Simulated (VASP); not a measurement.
# Bi2Te3 (R3m) in VASP: notebook

Runs on Bi2Te3. Level: PBE. Tasks: single point.

All numbers are computed with VASP 6.6.1; they aren't measurements. Logs are shortened: lines on timing, memory, paths and dates and some standing lists are left out, and cuts for length are marked.

**Measured values to compare with.**

From “Vacancy and Antisite-Induced Ferromagnetism in Liquid-Phase Exfoliated Bi2Te3”, 2024, arxiv:2412.10539, for a bulk crystal of Bi2Te3: band gap 0.17 eV.

How close the calculation comes is told below.

**1. Starting point**

It takes space group R3m (No. 160, trigonal). The conventional cell has a = 4.417 Å, b = 4.417 Å, c = 29.840 Å, α = 90.00°, β = 90.00°, γ = 120.00°. Around Bi (site symmetry 3m) lie 3 Te at 3.03 Å and 3 Bi at 3.43 Å. Bi (site symmetry 3m) has 3 Te at 3.27 Å and 3 Bi at 3.43 Å as nearest neighbours. Te (site symmetry 3m) is surrounded by 6 Te at 3.04 to 3.45 Å. Around Te (site symmetry 3m) lie 3 Bi at 3.03 Å and 3 Te at 3.45 Å. Te (site symmetry 3m) is surrounded by 3 Te at 3.04 Å and 3 Bi at 3.27 Å.

Measurements of this composition are mostly on another form, of space group No. 166.

**2. Single point, PBE**

Contents of INCAR:

```
  ALGO = Normal
  EDIFF = 1E-6
  ENCUT = 520
  GGA = PE
  ISIF = 2
  ISMEAR = 0
  LASPH = True
  LCHARG = False
  LREAL = False
  LWAVE = False
  NBANDS = 32
  NELM = 80
  PREC = Accurate
  SIGMA = 0.05
```

Contents of KPOINTS:

```
k-points
0
Gamma
  8 8 8
```

Contents of POSCAR:

```
Bi2Te3
1.0
    2.2085011708      1.2750787454      9.9466696256
   -2.2085011708      1.2750787454      9.9466696256
    0.0000000000     -2.5501574909      9.9466696256
Bi Te
2 3
Direct
    0.8120000000      0.8120000000      0.8120000000
    0.4020000000      0.4020000000      0.4020000000
    0.6110000000      0.6110000000      0.6110000000
    0.2000000000      0.2000000000      0.2000000000
    0.0000000000      0.0000000000      0.0000000000
```

Potentials or basis: VASP PAW PBE potentials, release 64 (Bi_d, Te).

The run is started by

```
$ cat potpaw_PBE.64/Bi_d/POTCAR potpaw_PBE.64/Te/POTCAR > POTCAR
$ mpirun -np 1 vasp_std > vasp.out
```

OUTCAR:

```text
EDIFF = 1E-6
   ENCUT = 520
   GGA = PE
   ISIF = 2
   ISMEAR = 0
   LASPH = True
   LREAL = False
   NELM = 80
   PREC = Accurate

 ion  position               nearest neighbor table
   1  0.812  0.812  0.812-   4 3.03   4 3.03   4 3.03   2 3.43   2 3.43   2 3.43
   2  0.402  0.402  0.402-   5 3.27   5 3.27   5 3.27   1 3.43   1 3.43   1 3.43
   3  0.611  0.611  0.611-   5 3.04   5 3.04   5 3.04   4 3.45   4 3.45   4 3.45
   4  0.200  0.200  0.200-   1 3.03   1 3.03   1 3.03   3 3.45   3 3.45   3 3.45
   5  0.000  0.000  0.000-   3 3.04   3 3.04   3 3.04   2 3.27   2 3.27   2 3.27

  LATTYP: Found a trigonal (rhomboedric) cell.
 ALAT       =    10.2683757172
 COS(alpha) =     0.9074829532

  Lattice vectors:

 A1 = (   2.2085011708,   1.2750787454,   9.9466696256)
 A2 = (  -2.2085011708,   1.2750787454,   9.9466696256)
 A3 = (   0.0000000000,  -2.5501574909,   9.9466696256)

Analysis of symmetry for initial positions (statically):
=====================================================================
 Subroutine PRICEL returns:
 Original cell was already a primitive cell.

 Routine SETGRP: Setting up the symmetry group for a
 trigonal (rhombohedral) supercell.

 Subroutine GETGRP returns: Found  6 space group operations
 (whereof  6 operations were pure point group operations)
 out of a pool of 12 trial point group operations.

The static configuration has the point symmetry C_3v.

Analysis of symmetry for dynamics (positions and initial velocities):
=====================================================================
 Subroutine PRICEL returns:
 Original cell was already a primitive cell.

 Routine SETGRP: Setting up the symmetry group for a
 trigonal (rhombohedral) supercell.

 Subroutine GETGRP returns: Found  6 space group operations
 (whereof  6 operations were pure point group operations)
 out of a pool of 12 trial point group operations.

The dynamic configuration has the point symmetry C_3v.

 Subroutine INISYM returns: Found  6 space group operations
 (whereof  6 operations are pure point group operations),
 and found     1 'primitive' translations

----------------------------------------------------------------------------------------

                                     Primitive cell

  volume of cell :     168.0597

  direct lattice vectors                    reciprocal lattice vectors
     2.208501171  1.275078745  9.946669626     0.226397888  0.130710881  0.033512054
    -2.208501171  1.275078745  9.946669626    -0.226397888  0.130710881  0.033512054
     0.000000000 -2.550157491  9.946669626     0.000000000 -0.261421763  0.033512054

  length of vectors
    10.268375717 10.268375717 10.268375717     0.263560991  0.263560991  0.263560991

  position of ions in fractional coordinates (direct lattice)
     0.812000000  0.812000000  0.812000000
     0.402000000  0.402000000  0.402000000
     0.611000000  0.611000000  0.611000000
     0.200000000  0.200000000  0.200000000
     0.000000000  0.000000000  0.000000000

  ion indices of the primitive-cell ions
   primitive index   ion index
                 1           1
                 2           2
                 3           3
                 4           4
                 5           5

----------------------------------------------------------------------------------------

 KPOINTS: k-points

Automatic generation of k-mesh.
 Grid dimensions read from file:
 generate k-points for:    8    8    8

 Generating k-lattice:

  Cartesian coordinates                     Fractional coordinates (reciprocal lattice)
     0.028299736  0.016338860  0.004189007     0.125000000  0.000000000  0.000000000
    -0.028299736  0.016338860  0.004189007     0.000000000  0.125000000  0.000000000
     0.000000000 -0.032677720  0.004189007     0.000000000  0.000000000  0.125000000

  Length of vectors
     0.032945124  0.032945124  0.032945124

  Shift w.r.t. Gamma in fractional coordinates (k-lattice)
     0.000000000  0.000000000  0.000000000

 Subroutine IBZKPT returns following result:
 ===========================================

 Found     65 irreducible k-points:

 Following reciprocal coordinates:
            Coordinates               Weight
  0.000000  0.000000  0.000000      1.000000
  0.125000 -0.000000 -0.000000      6.000000
  0.250000 -0.000000 -0.000000      6.000000
  0.375000  0.000000 -0.000000      6.000000
  0.500000 -0.000000 -0.000000      3.000000
  0.125000  0.125000  0.000000      6.000000
[... 16 lines left out ...]
  0.250000  0.125000  0.125000      6.000000
  0.375000  0.125000  0.125000      6.000000
 [... further k-points ...]
   k-points           NKPTS =     65   k-points in BZ     NKDIM =     65   number of bands    NBANDS=     32
   number of dos      NEDOS =    301   number of ions     NIONS =      5
   total plane-waves  NPLWV = 512000
   dimension x,y,z NGX =    80 NGY =   80 NGZ =   80
   dimension x,y,z NGXF=   160 NGYF=  160 NGZF=  160
   ions per type =               2   3
   NGX,Y,Z   is equivalent  to a cutoff of  12.95, 12.95, 12.95 a.u.
   NGXF,Y,Z  is equivalent  to a cutoff of  25.90, 25.90, 25.90 a.u.
 SYSTEM =  unknown system
   PREC   = accura    normal or accurate (medium, high low for compatibility)
   ISTART =      0    job   : 0-new  1-cont  2-samecut
   ICHARG =      2    charge: 1-file 2-atom 10-const
   ISPIN  =      1    spin polarized calculation?
   LNONCOLLINEAR =      F non collinear calculations
   LSORBIT =      F    spin-orbit coupling
   LASPH  =      T    aspherical Exc in radial PAW
   ENCUT  =  520.0 eV  38.22 Ry    6.18 a.u.  19.09 19.09 19.09*2*pi/ulx,y,z
   NELM   =     80;   NELMIN=  2; NELMDL= -5     # of ELM steps
   EDIFF  = 0.1E-05   stopping-criterion for ELM
   LREAL  =      F    real-space projection
   EDIFFG = 0.1E-04   stopping-criterion for IOM
   NSW    =      0    number of steps for IOM
   IBRION =     -1    ionic relax: 0-MD 1-quasi-New 2-CG
   NFREE  =      0    steps in history (QN), initial steepest desc. (CG)
   ISIF   =      2    stress and relaxation
   ISYM   =      2    0-nonsym 1-usesym 2-fastsym
   POTIM  = 0.5000    time-step for ionic-motion
   TEBEG  =    0.0;   TEEND  =   0.0 temperature during run
   PSTRESS=    0.0 pullay stress
   NELECT =      48.0000    total number of electrons
   NUPDOWN=      -1.0000    fix difference up-down
   EMIN   =  10.00;   EMAX   =-10.00  energy-range for DOS
   EFERMI =   0.00;   METHOD = LEGACY
   ISMEAR =     0;   SIGMA  =   0.05  broadening in eV -4-tet -1-fermi 0-gaus
   EFERMI_NEDOS =   21; number of points for ismear=-14 and -15
   IALGO  =     38    algorithm
   IMIX   =      4    mixing-type and parameters
     AMIX     =   0.40;   BMIX     =  1.00
     AMIX_MAG =   1.60;   BMIX_MAG =  1.00
  volume/ion in A,a.u.               =      33.61       226.82
  Fermi-wavevector in a.u.,A,eV,Ry     =   1.078121  2.037353 15.814653  1.162344
  Thomas-Fermi vector in A             =   2.214051
   LORBIT       =      0    0 simple, 1 ext, 2 COOP (PROOUT), +10 PAW based schemes
   GGA     = PE    functional components
   LHFCALC =     F    Hartree Fock is set to
   AEXX    =    0.0000 exact exchange contribution
   IVDW    =     0    specifies the selected vdW correction
   LEPSILON=     F    determine dielectric tensor
   LRPA    =     F    only Hartree local field effects (RPA)
 non-spin polarized calculation
 Gauss-broadening in eV      SIGMA  =   0.05
  energy-cutoff  :      520.00
  volume of cell :      168.06
 maximum number of plane-waves:      4552
 NGX is ok and might be reduce to    80
   NGX = 39   NGY = 39   NGZ = 39

 number of electron      48.0000001 magnetization

 Free energy of the ion-electron system (eV)
  ---------------------------------------------------
  ext. energy  EPLUGINS =         0.00000000
  ---------------------------------------------------
  free energy    TOTEN  =       -16.90383228 eV

  energy without entropy =      -16.90098836  energy(sigma->0) =      -16.90241032

 E-fermi :   6.4121     XC(G=0):  -9.4028

 val. band max:        6.4108256183   @ k =  -0.2500   0.2500   0.0000
 cond. band min:       6.4158385958   @ k =   0.3750   0.3750   0.2500
 fundamental gap:      0.0050129775
 Fermi energy:         6.4121335829

 k-point     1 :       0.0000    0.0000    0.0000
  band No.  band energies     occupation
      1     -16.6999      2.00000
      2     -16.6999      2.00000
      3     -16.6731      2.00000
      4     -16.6731      2.00000
      5     -16.6683      2.00000
      6     -16.0925      2.00000
[... 24 lines left out ...]
     31      11.0740      0.00000
     32      11.3538      0.00000

 k-point     2 :       0.1250   -0.0000   -0.0000
  band No.  band energies     occupation
      1     -16.7005      2.00000
      2     -16.6983      2.00000
      3     -16.6737      2.00000
      4     -16.6728      2.00000
      5     -16.6672      2.00000
      6     -16.0927      2.00000
[... 24 lines left out ...]
     31      10.6366      0.00000
     32      11.1922      0.00000

 k-point     3 :       0.2500   -0.0000   -0.0000
  band No.  band energies     occupation
      1     -16.7021      2.00000
      2     -16.6948      2.00000
      3     -16.6751      2.00000
      4     -16.6718      2.00000
      5     -16.6642      2.00000
      6     -16.0966      2.00000
[... 24 lines left out ...]
     31      10.0922      0.00000
     32      11.7426      0.00000

 k-point     4 :       0.3750    0.0000   -0.0000
  band No.  band energies     occupation
      1     -16.7039      2.00000
      2     -16.6921      2.00000
      3     -16.6766      2.00000
      4     -16.6701      2.00000
      5     -16.6611      2.00000
      6     -16.1012      2.00000
[... 24 lines left out ...]
     31      10.3590      0.00000
     32      10.9407      0.00000

 k-point     5 :       0.5000   -0.0000   -0.0000
  band No.  band energies     occupation
      1     -16.7047      2.00000
      2     -16.6912      2.00000
      3     -16.6771      2.00000
      4     -16.6691      2.00000
      5     -16.6597      2.00000
      6     -16.1031      2.00000
[... 584 lines left out ...]
     31      11.2257      0.00000
     32      12.0290      0.00000

 k-point    22 :       0.1250    0.1250    0.1250
  band No.  band energies     occupation
      1     -16.6999      2.00000
      2     -16.6999      2.00000
      3     -16.6731      2.00000
      4     -16.6731      2.00000
      5     -16.6683      2.00000
      6     -16.0925      2.00000
[... 24 lines left out ...]
     31      11.0650      0.00000
     32      11.4141      0.00000

 k-point    23 :       0.2500    0.1250    0.1250
  band No.  band energies     occupation
      1     -16.7005      2.00000
      2     -16.6983      2.00000
      3     -16.6737      2.00000
      4     -16.6728      2.00000
      5     -16.6672      2.00000
      6     -16.0927      2.00000
[... 24 lines left out ...]
     31      10.6390      0.00000
     32      11.2933      0.00000

 k-point    24 :       0.3750    0.1250    0.1250
  band No.  band energies     occupation
      1     -16.7021      2.00000
      2     -16.6948      2.00000
      3     -16.6751      2.00000
      4     -16.6718      2.00000
      5     -16.6642      2.00000
      6     -16.0966      2.00000
[... 24 lines left out ...]
     31      10.2035      0.00000
     32      11.4814      0.00000

 [... further k-points ...]
[... 5 lines left out ...]
  --------------------------------------------------------------------------------------
  -------------------------------------------------------------------------------------
  Total        1.9849042      1.9849042      1.1133056      0.0000000     -0.0000000      0.0000000
  in kB       18.9228503     18.9228503     10.6135676      0.0000000     -0.0000000      0.0000000
  external PRESSURE =      16.1530894 kB  Pullay stress =       0.0000000 kB

 VOLUME and BASIS-vectors are now :
 -----------------------------------------------------------------------------
  energy-cutoff  :      520.00
  volume of cell :      168.06
      direct lattice vectors                 reciprocal lattice vectors
     2.208501171  1.275078745  9.946669626     0.226397888  0.130710881  0.033512054
    -2.208501171  1.275078745  9.946669626    -0.226397888  0.130710881  0.033512054
     0.000000000 -2.550157491  9.946669626     0.000000000 -0.261421763  0.033512054

 POSITION                                       TOTAL-FORCE (eV/Angst)
 -----------------------------------------------------------------------------------
      0.00000     -0.00000     24.23009         0.000000      0.000000     -0.867936
      0.00000     -0.00000     11.99568         0.000000      0.000000     -0.445292
      0.00000     -0.00000     18.23225         0.000000      0.000000     -0.712807
      0.00000     -0.00000      5.96800         0.000000     -0.000000      0.802814
      0.00000      0.00000      0.00000         0.000000     -0.000000      1.223220
 -----------------------------------------------------------------------------------
    total drift:                               -0.000000     -0.000000     -0.000336

  FREE ENERGIE OF THE ION-ELECTRON SYSTEM (eV)
  ---------------------------------------------------
  free  energy   TOTEN  =       -16.9038322759 eV

  energy  without entropy=      -16.9009883624  energy(sigma->0) =      -16.90241032
```

It took 14 min on 1 thread of Intel Xeon Platinum 8488C (Sapphire Rapids), shared host; peak memory 1.1 GiB.

Results:

```
Free energy            : -16.9038 eV
Pressure               : 1.6 GPa
Largest force          : 1.223 eV/Å
Band gap on the k mesh : none (metal or under the smearing width)
```

Forces on the atoms (eV/Å):
```
Bi   0.000  0.000 -0.868
Bi   0.000  0.000 -0.445
Te   0.000  0.000 -0.713
Te   0.000  0.000  0.803
Te   0.000  0.000  1.223
```

Caveat: spin-orbit coupling is left out, which moves the levels of the heavy elements; forces of over 1 eV/Å show positions far from the minimum, so gaps and moduli don't describe the material at rest.

**3. Single point, PBE**

Contents of INCAR:

```
PREC = Accurate
ENCUT = 520
EDIFF = 1E-6
ISMEAR = 0
SIGMA = 0.05
LREAL = False
LASPH = True
NELM = 100
ALGO = Normal
ISIF = 2
LWAVE = False
LCHARG = True
GGA = PE
LELF = True
LVHAR = True
NBANDS = 32
```

Contents of KPOINTS:

```
regular mesh
0
Gamma
  8 8 8
```

Contents of POSCAR:

```
Bi2Te3
1.0
    2.2190754468      1.2811838065      9.8521003015
   -2.2190754468      1.2811838065      9.8521003015
    0.0000000000     -2.5623676131      9.8521003014
Bi Te
2 3
Direct
    0.8098375980      0.8098375980      0.8098375980
    0.4001617870      0.4001617870      0.4001617870
    0.6049993378      0.6049993378      0.6049993378
    0.2035120358      0.2035120358      0.2035120358
    0.0064892414      0.0064892414      0.0064892414
```

Potentials or basis: VASP PAW PBE potentials, release 64 (Bi_d, Te).

The run is started by

```
$ cat potpaw_PBE.64/Bi_d/POTCAR potpaw_PBE.64/Te/POTCAR > POTCAR
$ mpirun -np 1 vasp_std > vasp.out
```

It took 15 min on 1 thread of Intel Xeon Platinum 8488C (Sapphire Rapids), shared host; peak memory 1.1 GiB.

The run converged. Its results:

* Free energy: -17.1447 eV
* Pressure: 0.7 GPa
* Largest force: 0.014 eV/Å
* Band gap on the k mesh: none (metal or under the smearing width)

Forces on the atoms (eV/Å):
```
Bi   0.000  0.000 -0.012
Bi   0.000  0.000  0.012
Te   0.000  0.000  0.000
Te   0.000  0.000  0.014
Te   0.000  0.000 -0.014
```

Levels at points of the mesh, in eV from the Fermi level:
```csv
k point,band 20,band 21,band 22,band 23,band 24,band 25,band 26,band 27,band 28,band 29
"(0.00, 0.00, 0.00)",-2.03,-2.01,-0.55,-0.55,-0.49,0.03,0.17,0.17,2.11,2.11
"(0.50, 0.00, 0.00)",-3.25,-3.15,-2.39,-0.42,-0.13,-0.06,0.28,2.49,3.06,3.31
"(0.50, 0.50, 0.00)",-2.64,-2.25,-1.81,-1.41,-0.30,0.15,1.69,1.70,2.07,2.57
"(0.50, 0.50, 0.50)",-1.95,-1.34,-1.25,-0.87,-0.87,0.78,0.88,0.88,1.52,1.52
```

Caveat: spin-orbit coupling is left out, which moves the levels of the heavy elements.

**4. Against experiment**

Step 3. A measured gap of Bi2Te3 is 0.17 eV (quoted in “Vacancy and Antisite-Induced Ferromagnetism in Liquid-Phase Exfoliated Bi2Te3”, 2024, arxiv:2412.10539); the calculated 0.00 eV misses it by -0.17 eV. Spin-orbit coupling on Bi, Te is left out. The value is that of PBE on a finite k mesh, which can miss the band edges, without temperature or zero-point motion. Semilocal functionals fall short of measured gaps as a rule.
